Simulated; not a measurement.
# AgAu: tuning scf mixing beta

Aim: find the choice of scf mixing beta that runs AgAu fastest, at PBE. This setting moves, with any that are tied to it; all else stays.

Program: an electronic-structure code. These are calculated values, not measurements. Logs are shortened: lines on timing, memory, paths and dates and some standing lists are left out, and cuts for length are marked.

## 1. The slab as given

The cell holds a slab with vacuum, 6 atoms: a = 2.915 Å, b = 2.915 Å, c = 26.827 Å, α = 90.00°, β = 90.00°, γ = 120.00°.

## 2. With scf mixing beta 0.05

Contents of input.yaml:

```yaml
crystal:
  lattice:
    - [2.9151757342, 0.0, 0.0]
    - [-1.4575878671, 2.5246162423, 0.0]
    - [0.0, 0.0, 26.8266026957]
  atoms:
    - { symbol: Au, position: [0.3333333333, 0.6666666667, 0.2795732313] }
    - { symbol: Ag, position: [0.6666666667, 0.3333333333, 0.3677439388] }
    - { symbol: Au, position: [0.0, 0.0, 0.4559146463] }
    - { symbol: Ag, position: [0.3333333334, 0.6666666667, 0.5440853537] }
    - { symbol: Au, position: [0.6666666667, 0.3333333333, 0.6322560612] }
    - { symbol: Ag, position: [0.0, 0.0, 0.7204267687] }
hamiltonian:
  xc: pbe
  pseudopotentials: { kind: paw }
kpoints:
  mp_grid: { grid: [8, 8, 1] }
scf:
  occupations: { method: gaussian, width: 0.05 }
  mixing: { beta: 0.05 }
output:
  forces: true
  eigenvalues: true
```

Potentials or basis: built-in PAW.

Run with:

```console
$ dft run input.yaml --threads 8 --pin off --max-ram 65536MiB --backend cpu --events-out ev --progress --plain --runs-dir out
```

Run time: 3.4 s. Hardware: 8 threads of Arm Neoverse N1, host not shared; peak memory 0.78 GiB.

The run converged. Its results:

- Free energy: -62219.0707 eV
- Largest force: 0.267 eV/Å
- Band gap on the k mesh: none (metal or under the smearing width)

## 3. With scf mixing beta 0.1

Edit input.yaml of step 2 so:

```diff
@@ -19,3 +19,3 @@
   occupations: { method: gaussian, width: 0.05 }
-  mixing: { beta: 0.05 }
+  mixing: { beta: 0.1 }
 output:
```

Potentials or basis: built-in PAW.

Run with:

```console
$ dft run input.yaml --threads 8 --pin off --max-ram 65536MiB --backend cpu --events-out ev --progress --plain --runs-dir out
```

It took 2.9 s on 8 threads of Arm Neoverse N1, host not shared; peak memory 0.78 GiB.

Results (log left out):

- Free energy: -62219.0707 eV
- Largest force: 0.267 eV/Å
- Band gap on the k mesh: none (metal or under the smearing width)

## 4. With scf mixing beta 0.2

Edit input.yaml of step 3 so:

```diff
@@ -19,3 +19,3 @@
   occupations: { method: gaussian, width: 0.05 }
-  mixing: { beta: 0.1 }
+  mixing: { beta: 0.2 }
 output:
```

Run with:

```console
$ dft run input.yaml --threads 8 --pin off --max-ram 65536MiB --backend cpu --events-out ev --progress --plain --runs-dir out
```

Wall time 3.1 s (8 threads of Arm Neoverse N1, host not shared); peak memory 0.78 GiB.

Results (log left out):

| Quantity | Value |
| --- | --- |
| Free energy | -62219.0707 eV |
| Largest force | 0.267 eV/Å |
| Band gap on the k mesh | none (metal or under the smearing width) |

## 5. With scf mixing beta 0.3

Edit input.yaml of step 4 so:

```diff
@@ -19,3 +19,3 @@
   occupations: { method: gaussian, width: 0.05 }
-  mixing: { beta: 0.2 }
+  mixing: { beta: 0.3 }
 output:
```

Run with:

```console
$ dft run input.yaml --threads 8 --pin off --max-ram 65536MiB --backend cpu --events-out ev --progress --plain --runs-dir out
```

Wall time 2.8 s (8 threads of Arm Neoverse N1, host not shared); peak memory 0.78 GiB.

Results (log left out):

```yaml
Free_energy: -62219.0707 eV
Largest_force: 0.267 eV/Å
Band_gap_on_the_k_mesh: none (metal or under the smearing width)
```

## 6. With scf mixing beta 0.5

Edit input.yaml of step 5 so:

```diff
@@ -19,3 +19,3 @@
   occupations: { method: gaussian, width: 0.05 }
-  mixing: { beta: 0.3 }
+  mixing: { beta: 0.5 }
 output:
```

Potentials or basis: built-in PAW.

Run with:

```console
$ dft run input.yaml --threads 8 --pin off --max-ram 65536MiB --backend cpu --events-out ev --progress --plain --runs-dir out
```

It took 2.8 s on 8 threads of Arm Neoverse N1, host not shared; peak memory 0.77 GiB.

The run converged. Its results:

| Quantity | Value |
| --- | --- |
| Free energy | -62219.0707 eV |
| Largest force | 0.267 eV/Å |
| Band gap on the k mesh | none (metal or under the smearing width) |

## 7. With scf mixing beta 0.7

Edit input.yaml of step 6 so:

```diff
@@ -19,3 +19,3 @@
   occupations: { method: gaussian, width: 0.05 }
-  mixing: { beta: 0.5 }
+  mixing: { beta: 0.7 }
 output:
```

Run with:

```console
$ dft run input.yaml --threads 8 --pin off --max-ram 65536MiB --backend cpu --events-out ev --progress --plain --runs-dir out
```

Wall time 2.8 s (8 threads of Arm Neoverse N1, host not shared); peak memory 0.77 GiB.

It converged, with:

```
Free energy            : -62219.0707 eV
Largest force          : 0.267 eV/Å
Band gap on the k mesh : none (metal or under the smearing width)
```

## 8. With scf mixing beta 0.9

Edit input.yaml of step 7 so:

```diff
@@ -19,3 +19,3 @@
   occupations: { method: gaussian, width: 0.05 }
-  mixing: { beta: 0.7 }
+  mixing: { beta: 0.9 }
 output:
```

Potentials or basis: built-in PAW.

Run with:

```console
$ dft run input.yaml --threads 8 --pin off --max-ram 65536MiB --backend cpu --events-out ev --progress --plain --runs-dir out
```

The log of the run:

```text
Warning: RAYON_NUM_THREADS=56 ignored (pool sized by the plan → 8); use --threads N
Engine: dft, aarch64-unknown-linux-gnu
Pseudopotentials: kind: paw
Pseudopotential: Au, paw, valence charge 19, recommended cutoff 420 eV (normal), Au.paw
Pseudopotential: Ag, paw, valence charge 19, recommended cutoff 420 eV (normal), Ag.paw
Functional definition: PBE
  parameter kappa = 0.804
  parameter beta = 0.06672455060314922
[... 50 lines left out ...]
  Σ components = -62219.070724   (vs F -62219.070724, Δ=0.00e0)
--- Forces (eV/Å), atoms counted from 1 ---
  atom   1  Au     0.00000000     0.00000000    -0.26250296
  atom   2  Ag     0.00000000    -0.00000000     0.17405730
  atom   3  Au     0.00000000    -0.00000000    -0.06043852
  atom   4  Ag     0.00000000     0.00000000     0.04573984
  atom   5  Au     0.00000000     0.00000000    -0.16403174
  atom   6  Ag     0.00000000    -0.00000000     0.26719998
  max |Σ_I F_I| component: 2.39e-5 eV/Å
--- Band table (eV; the first three rows and the last of 10) ---
  k-point 0: bands = ["-97.8245", "-97.7467", "-97.7053", "-84.3434", "-84.2261", "-84.0486", "-49.2689", "-49.2089", "-49.2073", "-49.2073", "-49.1185", "-49.1185", "-49.1160", "-49.1160", "-49.0789", "-47.8138", "-47.7772", "-47.7772", "-47.7059", "-47.6505", "-47.6505", "-47.5034", "-47.4883", "-47.4883", "-1.0235", "-0.6059", "-0.0656", "1.1041", "1.2119", "1.5389", "2.8826", "2.8826", "2.8883", "2.9616", "3.0157", "3.0157", "3.0419", "3.0419", "3.0539", "3.1567", "3.1567", "3.2563", "3.2563", "3.3380", "3.3380", "3.7118", "4.0173", "4.0173", "4.1271", "4.1271", "4.2357", "4.2357", "4.7937", "4.7937", "4.9971", "4.9971", "5.0862", "5.1830", "5.1830", "6.9359", "7.6344", "11.7042", "11.9426", "12.9046", "13.1981", "15.0349", "15.1760", "17.4668", "17.9168"]
  k-point 1: bands = ["-97.8235", "-97.7457", "-97.7043", "-84.3420", "-84.2246", "-84.0471", "-49.2662", "-49.2293", "-49.2129", "-49.2061", "-49.1405", "-49.1379", "-49.1241", "-49.1216", "-49.0763", "-47.8121", "-47.7936", "-47.7814", "-47.7042", "-47.6669", "-47.6547", "-47.5047", "-47.5016", "-47.4924", "-0.5727", "-0.1625", "0.3823", "1.4030", "1.5201", "1.8470", "2.5975", "2.7138", "2.7876", "2.8328", "2.9153", "3.0276", "3.0721", "3.1787", "3.1964", "3.2310", "3.2457", "3.3314", "3.3554", "3.3618", "3.4493", "3.6029", "3.7894", "3.9276", "3.9886", "4.1108", "4.1306", "4.2815", "4.3477", "4.5652", "4.7841", "4.9891", "5.1859", "5.2136", "6.1740", "7.6892", "8.6640", "11.9360", "12.2999", "13.2366", "13.5333", "15.3924", "15.4793", "17.8402", "18.2032"]
  k-point 2: bands = ["-97.8211", "-97.7433", "-97.7019", "-84.3384", "-84.2211", "-84.0435", "-49.2822", "-49.2596", "-49.2263", "-49.1995", "-49.1933", "-49.1906", "-49.1375", "-49.1350", "-49.0699", "-47.8331", "-47.8080", "-47.7915", "-47.7063", "-47.7000", "-47.6647", "-47.5442", "-47.5025", "-47.4972", "0.5092", "0.8099", "1.2224", "1.7158", "1.9180", "2.0438", "2.1968", "2.3574", "2.5483", "2.6518", "2.7962", "3.0368", "3.1447", "3.2315", "3.2488", "3.3913", "3.4490", "3.5375", "3.6493", "3.6498", "3.7356", "3.7659", "3.8824", "4.0275", "4.0374", "4.2432", "4.4119", "4.4647", "4.5858", "4.7404", "4.8011", "4.9729", "5.2030", "6.0427", "7.3756", "9.0426", "10.6504", "12.7047", "13.3875", "14.2861", "14.5539", "16.3006", "16.4445", "16.9680", "17.3848"]
  k-point 9: bands = ["-97.8170", "-97.7392", "-97.6978", "-84.3323", "-84.2150", "-84.0375", "-49.3303", "-49.2911", "-49.2483", "-49.2414", "-49.2385", "-49.2022", "-49.1995", "-49.1881", "-49.0590", "-47.8691", "-47.8399", "-47.8011", "-47.7422", "-47.7130", "-47.6930", "-47.5803", "-47.5510", "-47.4897", "1.6537", "1.8124", "1.9209", "1.9784", "2.0887", "2.1919", "2.2420", "2.2854", "2.4875", "2.5587", "2.5754", "2.8435", "2.9915", "3.1710", "3.2884", "3.3052", "3.4989", "3.7195", "3.7512", "3.8614", "3.9454", "4.1952", "4.2974", "4.4066", "4.6562", "4.7902", "4.8254", "4.9644", "5.1263", "5.2134", "9.4663", "9.6080", "10.0567", "10.3722", "10.7650", "11.0342", "11.7509", "12.2258", "12.8740", "13.1960", "13.3658", "14.0356", "14.4193", "15.1039", "15.4555"]
```

It took 2.8 s on 8 threads of Arm Neoverse N1, host not shared; peak memory 0.77 GiB.

Results:

- Free energy: -62219.0707 eV
- Largest force: 0.267 eV/Å
- Band gap on the k mesh: none (metal or under the smearing width)

## 9. The series at a glance

| scf mixing beta | energy less the last converged row (meV/atom) | SCF cycles | wall time (s) | peak memory (GiB) |
| --- | --- | --- | --- | --- |
| 0.05 | 0.00 | 11 | 3.4 | 0.78 |
| 0.1 | 0.00 | 10 | 2.9 | 0.78 |
| 0.2 | 0.00 | 10 | 3.1 | 0.78 |
| 0.3 | 0.00 | 9 | 2.8 | 0.78 |
| 0.5 | 0.00 | 9 | 2.8 | 0.77 |
| 0.7 | 0.00 | 10 | 2.8 | 0.77 |
| 0.9 | 0.00 | 10 | 2.8 | 0.77 |

Fastest here: 0.3 (2.8 s), level within noise with 0.1, 0.2, 0.5, 0.7, 0.9; slowest of those that converged: 0.05 (3.4 s). These are single runs, one after another on one machine, so differences under about a fifth mean little.
